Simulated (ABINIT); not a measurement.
# TlCoF3 (Pm-3m) in ABINIT: Hubbard U by linear response with LDA+U

Aim: the Hubbard U by linear response of TlCoF3 with LDA+U.

All numbers are computed with ABINIT 10.8.3 (patched build); they aren't measurements. Logs are shortened: lines on timing, memory, paths and dates and some standing lists are left out, and cuts for length are marked. The log counts tension as positive stress, the text compression.

### Step 1. Starting point

Symmetry: Pm-3m, No. 221, cubic system. The conventional cell has a = 4.200 Å, b = 4.200 Å, c = 4.200 Å, α = 90.00°, β = 90.00°, γ = 90.00°. Co (site symmetry m-3m) is surrounded by 6 F at 2.10 Å. Around Tl (site symmetry m-3m) lie 12 F at 2.97 Å. Around F (site symmetry 4/mmm) lie 2 Co at 2.10 Å.

The cell comes from a database or a generator and needn't be the stable form of this composition.

### Step 2. Hubbard U by linear response, LDA+U, collinear spin, ferromagnetic start

Contents of run.abi:

```
# Datasets
ndtset 4

# Pseudopotentials
pp_dirpath "./"
pseudos "Co.LDA_PW-JTH.xml, Tl.LDA_PW-JTH.xml, F.LDA_PW-JTH.xml"

# Structure
acell 3*1.0
rprim
     7.9374582152     0.0000000000     0.0000000000
     0.0000000000     7.9374582152     0.0000000000
     0.0000000000     0.0000000000     7.9374582152
ntypat 3
znucl 27 81 9
natom 5
typat 1 2 3 3 3
xred
            1/2            1/2            1/2
            0.0            0.0            0.0
            1/2            1/2            0.0
            1/2            0.0            1/2
            0.0            1/2            1/2

# Plane-wave basis
ecut 22.0
pawecutdg 44.0

# k points
kptopt 2
ngkpt 3 3 3
nshiftk 1
shiftk 0.0 0.0 0.0

# Exchange and correlation
ixc 7

# Bands and occupations
nband 32
occopt 3
tsmear 0.05 eV

# Spin
nsppol 2
spinat
     0.0000000000     0.0000000000     2.0000000000
     0.0000000000     0.0000000000     0.0000000000
     0.0000000000     0.0000000000     0.0000000000
     0.0000000000     0.0000000000     0.0000000000
     0.0000000000     0.0000000000     0.0000000000
nsym 1

# DFT+U
usepawu 1
lpawu 2 -1 -1
upawu 2.0 0.0 0.0 eV
jpawu 0.0 0.0 0.0 eV
dmatpuopt 3

# SCF cycle
nstep 120
tolvrs 1.0e-9

# Output
prteig 0
prtebands 0
prtden 0
prtwf 0

# Linear response
irdwfk 1
macro_uj 1
pawujat 1
pawujv1 -0.15 eV
pawujv2 -0.05 eV
pawujv3 0.05 eV
pawujv4 0.15 eV
```

Contents of gs.abi:

```
# Pseudopotentials
pp_dirpath "./"
pseudos "Co.LDA_PW-JTH.xml, Tl.LDA_PW-JTH.xml, F.LDA_PW-JTH.xml"

# Structure
acell 3*1.0
rprim
     7.9374582152     0.0000000000     0.0000000000
     0.0000000000     7.9374582152     0.0000000000
     0.0000000000     0.0000000000     7.9374582152
ntypat 3
znucl 27 81 9
natom 5
typat 1 2 3 3 3
xred
            1/2            1/2            1/2
            0.0            0.0            0.0
            1/2            1/2            0.0
            1/2            0.0            1/2
            0.0            1/2            1/2

# Plane-wave basis
ecut 22.0
pawecutdg 44.0

# k points
kptopt 2
ngkpt 3 3 3
nshiftk 1
shiftk 0.0 0.0 0.0

# Exchange and correlation
ixc 7

# Bands and occupations
nband 32
occopt 3
tsmear 0.05 eV

# Spin
nsppol 2
spinat
     0.0000000000     0.0000000000     2.0000000000
     0.0000000000     0.0000000000     0.0000000000
     0.0000000000     0.0000000000     0.0000000000
     0.0000000000     0.0000000000     0.0000000000
     0.0000000000     0.0000000000     0.0000000000
nsym 1

# DFT+U
usepawu 1
lpawu 2 -1 -1
upawu 2.0 0.0 0.0 eV
jpawu 0.0 0.0 0.0 eV
dmatpuopt 3

# SCF cycle
nstep 120
tolvrs 1.0e-9

# Output
prteig 0
prtebands 0
prtden 0
```

Potentials or basis: JTH PAW LDA v2.0.

The run is started by

```console
$ abinit gs.abi > log 2>&1
$ ln -s gso_WFK runi_DS1_WFK
$ ln -s gso_WFK runi_DS2_WFK
$ ln -s gso_WFK runi_DS3_WFK
$ ln -s gso_WFK runi_DS4_WFK
$ abinit run.abi > log 2>&1
$ lruj runo_DS1_LRUJ.nc runo_DS2_LRUJ.nc runo_DS3_LRUJ.nc runo_DS4_LRUJ.nc > lruj.log 2>&1
```

run.abo:

```text
.Version 10.8.3 of ABINIT
 DATASET    1 : space group P1 (#  1); Bravais aP (primitive triclinic)
================================================================================
 Values of the parameters that define the memory need for DATASET  1.
     intxc =       0    ionmov =       0      iscf =      17    lmnmax =      18
     lnmax =       6     mgfft =      36  mpssoang =       3    mqgrid =    3001
     natom =       5  nloc_mem =       2    nspden =       2   nspinor =       1
    nsppol =       2      nsym =       1    n1xccc =       1    ntypat =       3
    occopt =       3   xclevel =       1
       mpw =        2470          nfft =       46656          nkpt =          14
 PAW method is used; the additional fine FFT grid is defined by:
   mgfftf=        48    nfftf =    110592
================================================================================
================================================================================
[... 29 lines left out ...]
 DATASET    4 : space group P1 (#  1); Bravais aP (primitive triclinic)
================================================================================
 Values of the parameters that define the memory need for DATASET  4.
     intxc =       0    ionmov =       0      iscf =      17    lmnmax =      18
     lnmax =       6     mgfft =      36  mpssoang =       3    mqgrid =    3001
     natom =       5  nloc_mem =       2    nspden =       2   nspinor =       1
    nsppol =       2      nsym =       1    n1xccc =       1    ntypat =       3
    occopt =       3   xclevel =       1
       mpw =        2470          nfft =       46656          nkpt =          14
 PAW method is used; the additional fine FFT grid is defined by:
   mgfftf=        48    nfftf =    110592
================================================================================
================================================================================

--------------------------------------------------------------------------------
------------- Echo of variables that govern the present computation ------------
--------------------------------------------------------------------------------
 -outvars: echo values of preprocessed input variables --------
            acell      1.0000000000E+00  1.0000000000E+00  1.0000000000E+00 Bohr
              amu      5.89332000E+01  2.04383300E+02  1.89984032E+01
         atvshift1      -0.00551   -0.00551   -0.00551   -0.00551   -0.00551
                        -0.00551   -0.00551   -0.00551   -0.00551   -0.00551
                         0.00000    0.00000    0.00000    0.00000    0.00000
                         0.00000    0.00000    0.00000    0.00000    0.00000
                         0.00000    0.00000    0.00000    0.00000    0.00000
                         0.00000    0.00000    0.00000    0.00000    0.00000
                         0.00000    0.00000    0.00000    0.00000    0.00000
[... 160 lines left out ...]
 Spheres core radius: rc_sph= 1.40288605
 Shapefunction is SIN type: shapef(r)=[sin(pi*r/rshp)/(pi*r/rshp)]**2
 Radius for shape functions =  1.20455331
 Compensation charge density is not taken into account in XC energy/potential

   2.68837646E+03                                ecore*ucvol(ha*bohr**3)
--------------------------------------------------------------------------------

-inwffil : will read wavefunctions from disk file runi_DS1_WFK

 ******************************************
 DFT+U Method used: FLL
 ******************************************
[... 1163 lines left out ...]
-Cartesian components of stress tensor (GPa)         [Pressure= -9.7716E+00 GPa]
- sigma(1 1)=  9.77176748E+00  sigma(3 2)=  1.07397194E-01
- sigma(2 2)=  9.77147596E+00  sigma(3 1)=  1.07484792E-01
- sigma(3 3)=  9.77151546E+00  sigma(2 1)=  1.07652118E-01

== END DATASET(S) ==============================================================
================================================================================

 -outvars: echo values of variables after computation  --------
            acell      1.0000000000E+00  1.0000000000E+00  1.0000000000E+00 Bohr
           etotal1    -2.7109570929E+02
           etotal2    -2.7107084538E+02
           etotal3    -2.7104600989E+02
           etotal4    -2.7102120266E+02
            fcart1    -4.7740936555E-09  2.4089357207E-09 -4.4486395163E-10
                       9.5861879307E-10 -2.4270165245E-10 -1.2116956287E-09
                      -1.0519017088E-10 -7.0888003828E-10  2.2950129164E-09
                       2.1070233181E-09 -9.9845514142E-10 -1.2107458824E-09
                       1.8136417151E-09 -4.5889888858E-10  5.7229254630E-10
            fcart2    -3.9851498239E-10  1.8259054207E-10  1.9203949965E-09
                       4.8155758984E-10  2.7692307897E-10 -3.5060288773E-09
                      -9.4053747946E-09  4.3532897915E-09 -2.8490077750E-09
                       1.0522030422E-08 -1.7384321427E-10 -1.1566972800E-10
                      -1.1996982347E-09 -4.6389601983E-09  4.5503113838E-09
            fcart3    -2.0102577486E-09  1.3035533600E-09 -2.4890351322E-09
                       3.0717300931E-10 -1.9125752284E-10 -2.1091223304E-09
                      -8.6251712919E-09  3.3903186065E-09 -9.3806730604E-10
                       1.0404166498E-08 -3.0097438067E-10  2.4614385232E-09
                      -7.5910466589E-11 -4.2016400630E-09  3.0747862455E-09
            fcart4    -8.8305119700E-10 -2.3226615456E-10 -3.7869131702E-09
                      -1.0713768840E-09 -5.2862344157E-09 -3.1635324877E-09
                      -9.4719215690E-10  1.4503201492E-08 -1.1739766558E-08
                       6.5796318934E-10  9.9576128140E-09  1.9964064050E-08
                       2.2436570485E-09 -1.8942313736E-08 -1.2738518337E-09
            rprim      7.9374582152E+00  0.0000000000E+00  0.0000000000E+00
                       0.0000000000E+00  7.9374582152E+00  0.0000000000E+00
                       0.0000000000E+00  0.0000000000E+00  7.9374582152E+00
           strten1     3.3543688869E-04  3.3542981204E-04  3.3543462171E-04
                       3.6800765691E-06  3.6801277504E-06  3.6829430928E-06
           strten2     3.3433522886E-04  3.3432872866E-04  3.3433405929E-04
                       3.6727630117E-06  3.6698135020E-06  3.6741128918E-06
           strten3     3.3322693071E-04  3.3322346499E-04  3.3323350924E-04
                       3.6660936648E-06  3.6610287246E-06  3.6624854313E-06
           strten4     3.3213562576E-04  3.3212571728E-04  3.3212705976E-04
                       3.6503564125E-06  3.6533338180E-06  3.6590211132E-06
           xangst      2.1001609986E+00  2.1001609986E+00  2.1001609986E+00
                       0.0000000000E+00  0.0000000000E+00  0.0000000000E+00
                       2.1001609986E+00  2.1001609986E+00  0.0000000000E+00
                       2.1001609986E+00  0.0000000000E+00  2.1001609986E+00
                       0.0000000000E+00  2.1001609986E+00  2.1001609986E+00
             xred      5.0000000000E-01  5.0000000000E-01  5.0000000000E-01
                       0.0000000000E+00  0.0000000000E+00  0.0000000000E+00
                       5.0000000000E-01  5.0000000000E-01  0.0000000000E+00
                       5.0000000000E-01  0.0000000000E+00  5.0000000000E-01
                       0.0000000000E+00  5.0000000000E-01  5.0000000000E-01
 Calculation completed.
```

Run time: 8.9 min. Hardware: 1 thread of AMD EPYC 9R45 (Zen 5), shared host; peak memory 0.16 GiB.

Results:

* Free energy: -7375.8755 eV
* Band gap on the k mesh: none (metal or under the smearing width)
* Net moment: 3.00 μB per cell
* Site moments: Co +2.72; Tl -0.00; F +0.07 μB
* Hubbard U from linear response: 4.26 eV

Eigenvalues of the final occupation matrices:
| site | spin | trace | eigenvalues |
| --- | --- | --- | --- |
| atom 1 | 1 | 4.73 | 0.94 0.94 0.94 0.96 0.96 |
| atom 1 | 2 | 2.03 | 0.07 0.07 0.48 0.48 0.92 |

Caveat: the k mesh is coarse (spacing up to 0.50 Å⁻¹), so the values aren't converged; the shifted atom has its images in every cell, so this scalar value isn't converged in cell size and belongs to these projectors alone; the cutoff is too short for stress, so the log's stress isn't used; a cell with one magnetic atom can't hold antiferromagnetic order, which such compounds often take.
